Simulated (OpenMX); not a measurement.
# Bi2Te3 (Tellurobismuthite) (R-3m) in OpenMX: further runs

The runs below take Bi2Te3 (Tellurobismuthite) through band structure, single point, equation of state, with LDA.

Everything below comes from runs of OpenMX 3.8.5. Logs are shortened: lines on timing, memory, paths and dates and some standing lists are left out, and cuts for length are marked.

**Measured values to compare with.**

“Vacancy and Antisite-Induced Ferromagnetism in Liquid-Phase Exfoliated Bi2Te3”, 2024, arxiv:2412.10539 quotes, for a bulk crystal of Bi2Te3: band gap 0.17 eV.

The results are compared with them further down.

## Step 1: Starting point

The structure is trigonal, space group R-3m (No. 166). The conventional cell has a = 4.386 Å, b = 4.386 Å, c = 30.497 Å, α = 90.00°, β = 90.00°, γ = 120.00°. Bi (site symmetry 3m) has 6 Te at 3.07 to 3.25 Å as nearest neighbours. Around Te (site symmetry 3m) lie 3 Bi at 3.07 Å. Around Te (site symmetry -3m) lie 6 Bi at 3.25 Å.

## Step 2: Band structure, LDA

Bi2Te3.dat reads:

```
System.CurrrentDirectory             ./
System.Name                          Bi2Te3
DATA.PATH                            ./DFT_DATA13
level.of.stdout                      1
level.of.fileout                     0
Species.Number                       2
<Definition.of.Atomic.Species
  Bi  Bi8.0-s3p2d2f1         Bi_CA13
  Te  Te7.0-s3p2d2f1         Te_CA13
Definition.of.Atomic.Species>

Atoms.Number                         5
Atoms.SpeciesAndCoordinates.Unit     FRAC
<Atoms.SpeciesAndCoordinates
    1  Bi    0.6000000000    0.6000000000    0.6000000000   7.500  7.500
    2  Bi    0.4000000000    0.4000000000    0.4000000000   7.500  7.500
    3  Te    0.7905000000    0.7905000000    0.7905000000   8.000  8.000
    4  Te    0.2095000000    0.2095000000    0.2095000000   8.000  8.000
    5  Te    0.0000000000    0.0000000000    0.0000000000   8.000  8.000
Atoms.SpeciesAndCoordinates>

Atoms.UnitVectors.Unit               Ang
<Atoms.UnitVectors
     2.1930000000    1.2661291403   10.1656666667
    -2.1930000000    1.2661291403   10.1656666667
     0.0000000000   -2.5322582807   10.1656666667
Atoms.UnitVectors>

scf.XcType                           LDA
scf.SpinPolarization                 off
scf.ElectronicTemperature            580.226
scf.energycutoff                     500.0
scf.maxIter                          100
scf.EigenvalueSolver                 band
scf.Kgrid                            7 7 7
scf.Mixing.Type                      rmm-diisk
scf.Init.Mixing.Weight               0.05
scf.Min.Mixing.Weight                0.001
scf.Max.Mixing.Weight                0.3
scf.Mixing.History                   25
scf.Mixing.StartPulay                8
scf.criterion                        1.0e-8
scf.stress.tensor                    on
MD.Type                              nomd
Band.dispersion                      on
Band.Nkpath                          9
<Band.kpath
   10   0.000000  0.000000  0.000000    0.500000  0.000000  0.000000  G L
    6   0.500000  0.000000  0.000000    0.500000  0.177008 -0.177008  L B1
   11   0.822992  0.500000  0.177008    0.500000  0.500000  0.500000  B Z
    4   0.500000  0.500000  0.500000    0.000000  0.000000  0.000000  Z G
   11   0.000000  0.000000  0.000000    0.338504  0.000000 -0.338504  G X
    5   0.661496  0.338504  0.000000    0.500000  0.500000  0.000000  Q F
    4   0.500000  0.500000  0.000000    0.661496  0.661496  0.177008  F P1
    9   0.661496  0.661496  0.177008    0.500000  0.500000  0.500000  P1 Z
    4   0.500000  0.000000  0.000000    0.822992  0.338504  0.338504  L P
Band.kpath>
```

Potentials or basis: OpenMX 2013 LDA set, Bi8.0-s3p2d2f1, Te7.0-s3p2d2f1, grid cutoff 500 Ry.

Launch:

```bash
> openmx Bi2Te3.dat -nt 1 > Bi2Te3.std
```

Bi2Te3.out:

```text
Required cutoff energy (Ryd) for 3D-grids = 500.0000
      Used cutoff energy (Ryd) for 3D-grids = 486.3276, 486.3276, 486.3276
  Num. of grids of a-, b-, and c-axes = 50, 50, 50

  Num.Grid1.    50
  Num.Grid2.    50
  Num.Grid3.    50

  Cell_Volume =   1142.879015676353 (Bohr^3)
  GridVol     =      0.009143032125 (Bohr^3)
  Cell vectors (bohr) of the grid cell (gtv)
    gtv_a =  0.082883381859,  0.047852742826,  0.384206489826
    gtv_b = -0.082883381859,  0.047852742826,  0.384206489826
    gtv_c =  0.000000000000, -0.095705485657,  0.384206489826
    |gtv_a| =  0.395947176791
    |gtv_b| =  0.395947176791
    |gtv_c| =  0.395947176791

***********************************************************

***********************************************************
                  SCF history at MD= 1
***********************************************************

   SCF=   1  NormRD=  1.000000000000  Uele= -74.637006801159
   SCF=   2  NormRD=  0.490968800319  Uele= -74.707567914753
   SCF=   3  NormRD=  0.435505263420  Uele= -74.786040344415
   SCF=   4  NormRD=  0.241477627876  Uele= -75.121598049439
   SCF=   5  NormRD=  0.152475241712  Uele= -75.350242656971
   SCF=   6  NormRD=  0.100459759972  Uele= -75.497040193530
   SCF=   7  NormRD=  0.066897887317  Uele= -75.586687829312
   SCF=   8  NormRD=  0.045268667011  Uele= -75.641883055408
   SCF=   9  NormRD=  0.075406220572  Uele= -75.722341057702
   SCF=  10  NormRD=  0.005610598137  Uele= -75.730928679121
   SCF=  11  NormRD=  0.001757998765  Uele= -75.726503137301
   SCF=  12  NormRD=  0.000256323671  Uele= -75.727234625400
   SCF=  13  NormRD=  0.000092323246  Uele= -75.727340396196
   SCF=  14  NormRD=  0.000008851937  Uele= -75.727265786693
   SCF=  15  NormRD=  0.000002075977  Uele= -75.727272522419
   SCF=  16  NormRD=  0.000000518990  Uele= -75.727272005528
   SCF=  17  NormRD=  0.000000034374  Uele= -75.727271833123
   SCF=  18  NormRD=  0.000000002462  Uele= -75.727271839722

***********************************************************
        Total energy (Hartree) at MD = 1
***********************************************************

  Uele.        -75.727271839722

  Ukin.        267.716339922897
  UH0.       -3598.983668308942
  UH1.           0.010322029909
  Una.        -214.498933483505
  Unl.         -60.317897867991
  Uxc0.        -39.449311793171
  Uxc1.        -39.449311793171
  Ucore.      3236.723025660173
  Uhub.          0.000000000000
  Ucs.           0.000000000000
  Uzs.           0.000000000000
  Uzo.           0.000000000000
  Uef.           0.000000000000
  UvdW           0.000000000000
  Utot.       -448.249435633802

  Note:
[... 19 lines left out ...]
  (see also PRB 72, 045121(2005) for the energy contributions)

  Chemical potential (Hartree)      -0.165897750901

***********************************************************
           Eigenvalues (Hartree) of SCF KS-eq.
***********************************************************

   Chemical Potential (Hatree) =  -0.16589775090125
   Number of States            =  77.99999999999993
   Eigenvalues
              Up-spin           Down-spin

   kloop=0
   k1=  -0.42857 k2=  -0.42857 k3=  -0.42857

    1   -1.51424016186193  -1.51424016186193
    2   -1.51416801670148  -1.51416801670148
    3   -1.50917705611983  -1.50917705611983
    4   -1.50917704912970  -1.50917704912970
    5   -1.50913706155523  -1.50913706155523
    6   -1.50913705509950  -1.50913705509950
[... 37 lines left out ...]
   44   -0.10915881797127  -0.10915881797127
   45   -0.10698449633687  -0.10698449633687
   [... 85 higher levels ...]
[... 9 lines left out ...]
    6   -1.50913655716254  -1.50913655716254
[... 37 lines left out ...]
   44   -0.08279226979380  -0.08279226979380
   45   -0.06785776244874  -0.06785776244874
   [... 85 higher levels ...]

   [... 169 further k-points ...]

   kloop=171
   k1=   0.00000 k2=  -0.00000 k3=   0.00000

    1   -1.51424028620992  -1.51424028620992
    2   -1.51416906978584  -1.51416906978584
    3   -1.50917845142645  -1.50917845142645
    4   -1.50917844445504  -1.50917844445504
    5   -1.50913548439230  -1.50913548439230
    6   -1.50913547791792  -1.50913547791792
[... 37 lines left out ...]
   44   -0.09363246864953  -0.09363246864953
   45   -0.09363246110711  -0.09363246110711
   [... 85 higher levels ...]

***********************************************************
                   Mulliken populations
***********************************************************

  Total spin moment (muB)   0.000000000

                    Up spin      Down spin     Sum           Diff
      1   Bi      7.190588151  7.190588151  14.381176302   0.000000000
      2   Bi      7.190588150  7.190588150  14.381176300   0.000000000
      3   Te      8.172843040  8.172843040  16.345686081   0.000000000
      4   Te      8.172843041  8.172843041  16.345686081   0.000000000
      5   Te      8.273137618  8.273137618  16.546275236   0.000000000

 Sum of MulP: up   =    39.00000 down          =    39.00000
              total=    78.00000 ideal(neutral)=    78.00000

  Decomposed Mulliken populations

    1   Bi          Up spin      Down spin     Sum           Diff
            multiple
  s           0    0.943644447  0.943644447   1.887288893   0.000000000
   sum over m      0.943644447  0.943644447   1.887288893   0.000000000
  s           1    0.030435894  0.030435894   0.060871788   0.000000000
   sum over m      0.030435894  0.030435894   0.060871788   0.000000000
  s           2   -0.001752509 -0.001752509  -0.003505019   0.000000000
   sum over m     -0.001752509 -0.001752509  -0.003505019   0.000000000
   sum over m+mul  0.972327831  0.972327831   1.944655662   0.000000000
  px          0    0.341807222  0.341807222   0.683614445   0.000000000
  py          0    0.341807153  0.341807153   0.683614306   0.000000000
  pz          0    0.342728125  0.342728125   0.685456251   0.000000000
   sum over m      1.026342501  1.026342501   2.052685002   0.000000000
  px          1   -0.014146435 -0.014146435  -0.028292870   0.000000000
  py          1   -0.014146029 -0.014146029  -0.028292058   0.000000000
  pz          1   -0.015873649 -0.015873649  -0.031747299   0.000000000
   sum over m     -0.044166113 -0.044166113  -0.088332226   0.000000000
   sum over m+mul  0.982176388  0.982176388   1.964352776   0.000000000
  d3z^2-r^2   0    1.000214449  1.000214449   2.000428898   0.000000000
  dx^2-y^2    0    1.000202457  1.000202457   2.000404914   0.000000000
  dxy         0    1.000202466  1.000202466   2.000404932   0.000000000
  dxz         0    0.999306804  0.999306804   1.998613607   0.000000000
  dyz         0    0.999306808  0.999306808   1.998613616   0.000000000
   sum over m      4.999232984  4.999232984   9.998465968   0.000000000
  d3z^2-r^2   1    0.026700205  0.026700205   0.053400410   0.000000000
  dx^2-y^2    1    0.031737359  0.031737359   0.063474719   0.000000000
  dxy         1    0.031737226  0.031737226   0.063474452   0.000000000
  dxz         1    0.033588780  0.033588780   0.067177560   0.000000000
  dyz         1    0.033588739  0.033588739   0.067177478   0.000000000
   sum over m      0.157352309  0.157352309   0.314704619   0.000000000
   sum over m+mul  5.156585293  5.156585293  10.313170587   0.000000000
  f5z^2-3r^2  0    0.007537479  0.007537479   0.015074957   0.000000000
  f5xz^2-xr^2 0    0.012072388  0.012072388   0.024144776   0.000000000
  f5yz^2-yr^2 0    0.012072470  0.012072470   0.024144940   0.000000000
  fzx^2-zy^2  0    0.016180270  0.016180270   0.032360541   0.000000000
  fxyz        0    0.016180288  0.016180288   0.032360577   0.000000000
  fx^3-3*xy^2 0    0.008351696  0.008351696   0.016703392   0.000000000
  f3yx^2-y^3  0    0.007104047  0.007104047   0.014208093   0.000000000
   sum over m      0.079498638  0.079498638   0.158997277   0.000000000
   sum over m+mul  0.079498638  0.079498638   0.158997277   0.000000000

    2   Bi          Up spin      Down spin     Sum           Diff
            multiple
  s           0    0.943644447  0.943644447   1.887288893   0.000000000
   sum over m      0.943644447  0.943644447   1.887288893   0.000000000
  s           1    0.030435894  0.030435894   0.060871788   0.000000000
   sum over m      0.030435894  0.030435894   0.060871788   0.000000000
  s           2   -0.001752509 -0.001752509  -0.003505019   0.000000000
   sum over m     -0.001752509 -0.001752509  -0.003505019   0.000000000
   sum over m+mul  0.972327831  0.972327831   1.944655662   0.000000000
  px          0    0.341807222  0.341807222   0.683614444   0.000000000
  py          0    0.341807153  0.341807153   0.683614306   0.000000000
  pz          0    0.342728125  0.342728125   0.685456251   0.000000000
   sum over m      1.026342500  1.026342500   2.052685001   0.000000000
  px          1   -0.014146435 -0.014146435  -0.028292870   0.000000000
  py          1   -0.014146029 -0.014146029  -0.028292058   0.000000000
[... 108 lines left out ...]
    5   Te          Up spin      Down spin     Sum           Diff
            multiple
  s           0    0.975668403  0.975668403   1.951336806   0.000000000
   sum over m      0.975668403  0.975668403   1.951336806   0.000000000
  s           1   -0.001556597 -0.001556597  -0.003113194   0.000000000
   sum over m     -0.001556597 -0.001556597  -0.003113194   0.000000000
  s           2   -0.008037550 -0.008037550  -0.016075101   0.000000000
   sum over m     -0.008037550 -0.008037550  -0.016075101   0.000000000
   sum over m+mul  0.966074256  0.966074256   1.932148511   0.000000000
  px          0    0.715583867  0.715583867   1.431167735   0.000000000
  py          0    0.715583864  0.715583864   1.431167727   0.000000000
  pz          0    0.675798883  0.675798883   1.351597766   0.000000000
   sum over m      2.106966614  2.106966614   4.213933228   0.000000000
  px          1   -0.001154091 -0.001154091  -0.002308182   0.000000000
  py          1   -0.001154091 -0.001154091  -0.002308183   0.000000000
  pz          1   -0.002384442 -0.002384442  -0.004768884   0.000000000
   sum over m     -0.004692625 -0.004692625  -0.009385249   0.000000000
   sum over m+mul  2.102273990  2.102273990   4.204547979   0.000000000
  d3z^2-r^2   0    1.001055442  1.001055442   2.002110884   0.000000000
  dx^2-y^2    0    1.000534535  1.000534535   2.001069070   0.000000000
  dxy         0    1.000534534  1.000534534   2.001069067   0.000000000
  dxz         0    1.000389971  1.000389971   2.000779942   0.000000000
  dyz         0    1.000389972  1.000389972   2.000779944   0.000000000
   sum over m      5.002904454  5.002904454  10.005808908   0.000000000
  d3z^2-r^2   1    0.024636983  0.024636983   0.049273966   0.000000000
  dx^2-y^2    1    0.031593655  0.031593655   0.063187311   0.000000000
  dxy         1    0.031593695  0.031593695   0.063187390   0.000000000
  dxz         1    0.039361596  0.039361596   0.078723192   0.000000000
  dyz         1    0.039361599  0.039361599   0.078723198   0.000000000
   sum over m      0.166547529  0.166547529   0.333095058   0.000000000
   sum over m+mul  5.169451983  5.169451983  10.338903966   0.000000000
  f5z^2-3r^2  0    0.006129951  0.006129951   0.012259901   0.000000000
  f5xz^2-xr^2 0    0.002727069  0.002727069   0.005454138   0.000000000
  f5yz^2-yr^2 0    0.002727069  0.002727069   0.005454139   0.000000000
  fzx^2-zy^2  0    0.008513135  0.008513135   0.017026269   0.000000000
  fxyz        0    0.008513147  0.008513147   0.017026293   0.000000000
  fx^3-3*xy^2 0    0.001076506  0.001076506   0.002153012   0.000000000
  f3yx^2-y^3  0    0.005650514  0.005650514   0.011301027   0.000000000
   sum over m      0.035337390  0.035337390   0.070674779   0.000000000
   sum over m+mul  0.035337390  0.035337390   0.070674779   0.000000000

***********************************************************
       xyz-coordinates (Ang) and forces (Hartree/Bohr)
***********************************************************

<coordinates.forces
  5
    1    Bi    -0.00000  -0.00000  18.29820   0.000000005112 -0.000141391943  0.001357746035
    2    Bi     0.00000  -0.00000  12.19880  -0.000000005129  0.000141391943 -0.001357745896
    3    Te    -0.00000  -0.00000  24.10788   0.000000007366 -0.000052274933  0.000973497799
    4    Te    -0.00000  -0.00000   6.38912  -0.000000007355  0.000052274933 -0.000973497927
    5    Te     0.00000   0.00000   0.00000   0.000000000007  0.000000000000  0.000000000023
coordinates.forces>

***********************************************************
       Fractional coordinates of the final structure
***********************************************************

     1     Bi     0.60000000000000   0.60000000000000   0.60000000000000
     2     Bi     0.40000000000000   0.40000000000000   0.40000000000000
     3     Te     0.79050000000000   0.79050000000000   0.79050000000000
     4     Te     0.20950000000000   0.20950000000000   0.20950000000000
     5     Te     0.00000000000000   0.00000000000000   0.00000000000000
```

Wall time 5.7 min (1 thread of Intel Xeon 6975P-C (Granite Rapids), shared host); peak memory 1.1 GiB.

What came out:

* Free energy: -12197.4889 eV
* Pressure: -0.3 GPa
* Largest force: 0.070 eV/Å
* Band gap on the k mesh: 0.17 eV, direct
* Band gap along the path: 0.17 eV, direct
* Mulliken charges: Bi +0.62; Te -0.35, -0.55 e

Forces on the atoms (eV/Å):
```
Bi   0.000 -0.007  0.070
Bi   0.000  0.007 -0.070
Te   0.000 -0.003  0.050
Te   0.000  0.003 -0.050
Te   0.000  0.000  0.000
```

Levels at the corners of the path, in eV from the valence-band top:
| point | band 36 | band 37 | band 38 | band 39 | band 40 | band 41 | band 42 | band 43 |
| --- | --- | --- | --- | --- | --- | --- | --- | --- |
| Γ | -1.72 | -0.85 | -0.85 | 0.00 | 0.17 | 0.60 | 0.60 | 1.94 |
| L | -2.94 | -2.41 | -0.91 | -0.50 | 0.48 | 1.01 | 2.70 | 2.80 |
| B1|B | -2.60 | -1.95 | -0.97 | -0.77 | 1.14 | 1.38 | 2.45 | 3.17 |
| Z | -1.44 | -1.14 | -1.14 | -0.50 | 0.80 | 1.09 | 1.09 | 1.59 |
| Γ | -1.72 | -0.85 | -0.85 | 0.00 | 0.17 | 0.60 | 0.60 | 1.94 |
| X|Q | -3.01 | -1.63 | -1.38 | -0.64 | 1.01 | 1.94 | 1.99 | 3.55 |
| F | -2.01 | -1.87 | -1.54 | -0.94 | 0.80 | 1.51 | 1.99 | 2.59 |
| P1 | -2.49 | -1.35 | -1.35 | -1.22 | 1.13 | 1.28 | 1.63 | 2.61 |
| Z|L | -1.44 | -1.14 | -1.14 | -0.50 | 0.80 | 1.09 | 1.09 | 1.59 |
| P | -2.49 | -1.35 | -1.35 | -1.22 | 1.13 | 1.28 | 1.63 | 2.61 |

Caveat: the basis has few d functions beyond the semicore shells, which can make volumes several per cent too large; Mulliken charges move with the basis; spin-orbit coupling is left out, which as a rule narrows the gap of such compounds by several tenths of an eV; the basis of atomic orbitals isn't converged, which shifts pressures, moduli and gaps.

## Step 3: Single point, LDA, 33.87 Å³/atom

Bi2Te3.dat: that of step 2 with these lines changed.

```diff
@@ -42,16 +42,2 @@
 scf.criterion                        1.0e-8
-scf.stress.tensor                    on
 MD.Type                              nomd
-Band.dispersion                      on
-Band.Nkpath                          9
-<Band.kpath
-   10   0.000000  0.000000  0.000000    0.500000  0.000000  0.000000  G L
-    6   0.500000  0.000000  0.000000    0.500000  0.177008 -0.177008  L B1
-   11   0.822992  0.500000  0.177008    0.500000  0.500000  0.500000  B Z
-    4   0.500000  0.500000  0.500000    0.000000  0.000000  0.000000  Z G
-   11   0.000000  0.000000  0.000000    0.338504  0.000000 -0.338504  G X
-    5   0.661496  0.338504  0.000000    0.500000  0.500000  0.000000  Q F
-    4   0.500000  0.500000  0.000000    0.661496  0.661496  0.177008  F P1
-    9   0.661496  0.661496  0.177008    0.500000  0.500000  0.500000  P1 Z
-    4   0.500000  0.000000  0.000000    0.822992  0.338504  0.338504  L P
-Band.kpath>
```

Potentials or basis: OpenMX 2013 LDA set, Bi8.0-s3p2d2f1, Te7.0-s3p2d2f1, fixed grid of 50 × 50 × 50 points.

Launch:

```bash
> openmx Bi2Te3.dat -nt 1 > Bi2Te3.std
```

Run time: 4.9 min. Hardware: 1 thread of Intel Xeon 6975P-C (Granite Rapids), shared host; peak memory 1.1 GiB.

It converged, with:

* Free energy: -12197.4889 eV
* Largest force: 0.070 eV/Å
* Band gap on the k mesh: 0.17 eV, direct
* Mulliken charges: Bi +0.62; Te -0.35, -0.55 e

Caveat: the basis has few d functions beyond the semicore shells, which can make volumes several per cent too large; Mulliken charges move with the basis; spin-orbit coupling is left out, which as a rule narrows the gap of such compounds by several tenths of an eV; an odd mesh through Γ misses points on the zone boundary, where band edges often lie; the basis of atomic orbitals isn't converged, which shifts pressures, moduli and gaps.

## Step 4: Single point, LDA, 33.19 Å³/atom (volume scaled by 0.98)

Bi2Te3.dat: that of step 3 with these lines changed.

```diff
@@ -23,5 +23,5 @@
 <Atoms.UnitVectors
-     2.1930000000    1.2661291403   10.1656666667
-    -2.1930000000    1.2661291403   10.1656666667
-     0.0000000000   -2.5322582807   10.1656666667
+     2.1782814357    1.2576313732   10.0974386602
+    -2.1782814357    1.2576313732   10.0974386602
+     0.0000000000   -2.5152627466   10.0974386602
 Atoms.UnitVectors>
@@ -31,3 +31,2 @@
 scf.ElectronicTemperature            580.226
-scf.energycutoff                     500.0
 scf.maxIter                          100
@@ -43 +42,3 @@
 MD.Type                              nomd
+scf.Ngrid                            50 50 50
+scf.energycutoff                     500.0
```

Launch:

```bash
> openmx Bi2Te3.dat -nt 1 > Bi2Te3.std
```

It took 5.2 min on 1 thread of Intel Xeon 6975P-C (Granite Rapids), shared host; peak memory 1.1 GiB.

Results (log left out):

```
Free energy            : -12197.4837 eV
Largest force          : 0.238 eV/Å
Band gap on the k mesh : 0.16 eV, direct
Mulliken charges       : Bi +0.61; Te -0.34, -0.54 e
```

Caveat: the basis has few d functions beyond the semicore shells, which can make volumes several per cent too large; Mulliken charges move with the basis; spin-orbit coupling is left out, which as a rule narrows the gap of such compounds by several tenths of an eV; an odd mesh through Γ misses points on the zone boundary, where band edges often lie; the basis of atomic orbitals isn't converged, which shifts pressures, moduli and gaps.

[end of part 1 of 2]
